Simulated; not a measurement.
Runs of the program on NiTe2 (Melonite). Symmetry: P-3m1, No. 164, trigonal system. Conventional cell: a = 3.861 Å, b = 3.861 Å, c = 5.297 Å, α = 90.00°, β = 90.00°, γ = 120.00°. Around Te (site symmetry 3m) lie 3 Ni at 2.59 Å. Ni (site symmetry -3m) is surrounded by 6 Te at 2.59 Å.

```csv
task,level,U,cutoff (eV),basis error allowed,gap on the mesh (eV),pressure (GPa),moment (μB),V0 of scaled cells (Å³/atom),B0 (GPa),largest force (eV/Å)
density of states,PBEsol+U,Ni d U = 6 eV,270,0.002 eV/atom,none,-2.8,0.33,-,-,0.18
density of states,PBEsol+U,Ni d U = 2 eV,270,0.002 eV/atom,none,-3.3,0.00,-,-,0.22
density of states,PBEsol,-,270,0.002 eV/atom,none,-3.1,0.00,-,-,0.22
density of states,PBEsol+U,Ni d U = 4 eV,270,0.002 eV/atom,none,-3.3,0.21,-,-,0.22
band structure,r2SCAN,-,270,0.002 eV/atom,-,0.1,0.25,-,-,0.22
equation of state,r2SCAN,-,-,0.002 eV/atom,-,-,-,(b),80,-
equation of state,PBEsol,-,-,0.001 eV/atom,-,-,-,21.95,(c),-
single point,PBEsol,-,292,0.001 eV/atom,none,-3.1,0.00,-,-,0.22
band structure,LDA,-,271,0.002 eV/atom,-,-5.3,0.00,-,-,(a)
```

Alike in all rows: potentials or basis all-electron LAPW, scalar-relativistic; spin collinear, ferromagnetic start; cell as given; k mesh 8 × 8 × 5; smearing fermi-dirac 0.05 eV.

**Question.** Fill in the values left out.

**Answer.** (a) 0.37; (b) 22.82; (c) 91.

Caveats: the magnetic state may not be the lowest (some runs); U is the effective U less J, on atomic orbitals that reach past the spheres (some runs); the U is typed as a test and isn't derived for this compound (some runs); the cell was scaled at fixed shape and fractional positions, which overstates the stiffness of a crystal with free parameters, most of all of layers and chains (some runs).

A k mesh can miss the band edges, and the runs leave out spin-orbit coupling on Te.

A gap of «none» marks a metal or a gap under the smearing width.

Not every run made on this cell is shown here.

Timing: 9 timed runs behind this (inputs of 3 atoms) needed 16 s to 4.1 min of wall time each (median 27 s), on 4 threads of Arm Neoverse V1 or Arm Neoverse V2. Of these: LDA band structure, 21 s; PBEsol single point, 23 s; r2SCAN band structure, 29 s; PBEsol equation of state, 2.7 min; r2SCAN equation of state, 4.1 min. Each time covers all that its run computed. The hosts were shared with other jobs. The program was a development build.
